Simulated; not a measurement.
Ta$_{2}$Ni under pressure

All numbers below come from DFT r2SCAN, scalar-relativistic, plane waves, PAW. Run with 500 eV cutoff, 10×10×10 k-mesh, Gaussian smearing of 0.10 eV, no spin polarisation.

Starting point, cell and atoms relaxed:

```
CELL_PARAMETERS angstrom
-3.09427 3.09427 2.42108
3.09427 -3.09427 2.42108
3.09427 3.09427 -2.42108
ATOMIC_POSITIONS crystal
Ta 0.15903 0.65903 0.81806
Ta 0.65903 0.84097 0.50000
Ta 0.84097 0.34097 0.18194
Ta 0.34097 0.15903 0.50000
Ni 0.75000 0.75000 0.00000
Ni 0.25000 0.25000 0.00000
```

Cell and atoms are relaxed at each pressure within the symmetry of the start, at zero temperature, so transitions that lower the symmetry aren't seen. The k-mesh given is that at zero pressure and may differ at others. a, b and c are the lengths of the cell vectors above. ΔH is E + PV over the energy at zero pressure.

Spin–orbit coupling is left out, which can shift energies with elements as heavy as these.

```tsv
P (GPa)	V (Å³/atom)	V/V0	a (Å)	b (Å)	c (Å)	ΔH (eV/atom)
-1	?	?	?	?	?	?
0	15.45	1.000	5.001	5.001	5.001	0.000
1	15.39	0.996	4.994	4.994	4.994	0.096
4	?	?	?	?	?	?
```

**Question.** What stands in the row for -1 GPa?

**Answer.** V 15.52 Å³/atom; V/V0 1.004; a 5.008 Å; b 5.008 Å; c 5.008 Å; ΔH -0.097 eV/atom.

**Question.** What stands in the row for 4 GPa?

**Answer.** V 15.20 Å³/atom; V/V0 0.983; a 4.973 Å; b 4.973 Å; c 4.973 Å; ΔH 0.383 eV/atom.

Cost: 4 of the runs behind this (inputs of 6 atoms) took 4.5 to 9.2 min of wall time each, on one thread of Arm Neoverse V1 or Arm Neoverse V2. For example: r2SCAN cell relaxation, 9.2 min. Launch command: `dft run input.yaml --threads 1 --pin off --max-ram 2560MiB --backend cpu --events-out ev --progress --plain --runs-dir out`. The hosts were shared, so the times are rough. The program was a development build.
